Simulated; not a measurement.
A plane-wave DFT run (scalar-relativistic PAW potentials unless the input names others): input and command.

```yaml
crystal:
  lattice:
    - [0.0, 2.7350468771, 2.7350468771]
    - [2.7350468771, 0.0, 2.7350468771]
    - [2.7350468771, 2.7350468771, 0.0]
  atoms:
    - { symbol: Si, position: [0.75, 0.75, 0.75] }
    - { symbol: Si, position: [0.5, 0.5, 0.5] }
basis:
  ecutwfc: 420
kpoints:
  mp_grid: { grid: [8, 8, 8] }
hamiltonian:
  xc: pbe
scf:
  occupations: { method: gaussian, width: 0.02 }
  mixing: { preconditioner: ldos }
output:
  forces: true
  eigenvalues: true
  stress: true
```

```bash
dft run input.yaml --threads 4 --pin off --max-ram 8192MiB --backend cpu --events-out ev --progress --plain --runs-dir out
```

Abridged log:
```
Basis set: ecut = 420 eV, 821 PW (Γ), exchange–correlation on 54×54×54 points (8 copies of the dense FFT grid, shifted against one another)
Bands: 8, of which v1, the nominal top of the filled ones, is band 4 counted from 1 (3 counted from 0)
Symmetry: 48 space group operations
k-points: 29 of 512
SCF iter   1: F=—  HF=-1271.616088 eV  |F-HF|=—  |Δ(HF+E_count)|=         —  Δρ=1.25e-3  dr2=4.01e-4  ethr=1.77e-3  ⟨swp⟩=6.2  Hψ=2111  notcnv=0
SCF iter   2: F=—  HF=-1271.616500 eV  |F-HF|=—  |Δ(HF+E_count)|=   4.12e-4  Δρ=2.32e-4  dr2=1.78e-5  ethr=5.01e-6  ⟨swp⟩=2.1  Hψ=663  notcnv=0
SCF iter   3: F=—  HF=-1271.616496 eV  |F-HF|=—  |Δ(HF+E_count)|=   3.90e-6  Δρ=2.25e-5  dr2=1.94e-7  ethr=2.23e-7  ⟨swp⟩=2.1  Hψ=348  notcnv=0
SCF iter   4: F=-1271.616497 eV  HF=-1271.616497 eV  |F-HF|=4.97e-9  |Δ(HF+E_count)|=   1.36e-7  Δρ=3.70e-6  dr2=3.25e-9  ethr=2.42e-9  ⟨swp⟩=2.0  Hψ=347  notcnv=0
SCF iter   5: F=-1271.616497 eV  HF=-1271.616497 eV  |F-HF|=9.03e-11  |Δ(HF+E_count)|=   5.67e-9  Δρ=3.55e-7  dr2=4.49e-11  ethr=4.06e-11  ⟨swp⟩=2.2  Hψ=342  notcnv=0
SCF iter   6: F=-1271.616497 eV  HF=-1271.616497 eV  |F-HF|=1.14e-12  |Δ(HF+E_count)|=  1.04e-10  Δρ=3.41e-8  dr2=4.57e-13  ethr=1.00e-12  ⟨swp⟩=1.0  Hψ=695  notcnv=0
SCF 1 converged in 6 iterations: F = -1271.616497 eV  dr2 = 4.57e-13
SCF converged after 6 iterations
Free energy (F): -1271.616497 eV
Harris-Foulkes:  -1271.616497 eV  (|F-HF|=1.14e-12)
Internal energy: -1271.616497 eV  (E = F + TS)
E sigma→0 (E₀):  -1271.616497 eV
Fermi energy:    6.329239 eV
--- Forces (eV/Å), atoms counted from 1 ---
  atom   1  Si     0.00000000     0.00000000     0.00000000
  atom   2  Si     0.00000000     0.00000000     0.00000000
--- Stress (GPa, compression-positive) ---
        0.011547       0.000000       0.000000
        0.000000       0.011547       0.000000
        0.000000       0.000000       0.011547
  P = ⅓ Tr σ = 0.0115 GPa (0.115 kbar)
```

Apart from outputs, empty bands and the relaxation, which only the reference makes, the input differs from a reference run on usual settings in scf.mixing.preconditioner: not typed → "ldos". The reference, at the same geometry, ended its own course with pressure 0.01 GPa, largest force 0.000 eV/Å, gap on the mesh 0.65 eV. This run converged in 6 SCF iterations with an energy at zero smearing within 0.01 meV/atom of the reference's, pressure 0.01 GPa, largest force 0.000 eV/Å, gap on the mesh 0.65 eV.

Time: 1.6 s on 4 threads of Intel(R) Xeon(R) Processor @ 2.10GHz (Emerald Rapids), with other jobs on the host, peak memory 0.3 GiB.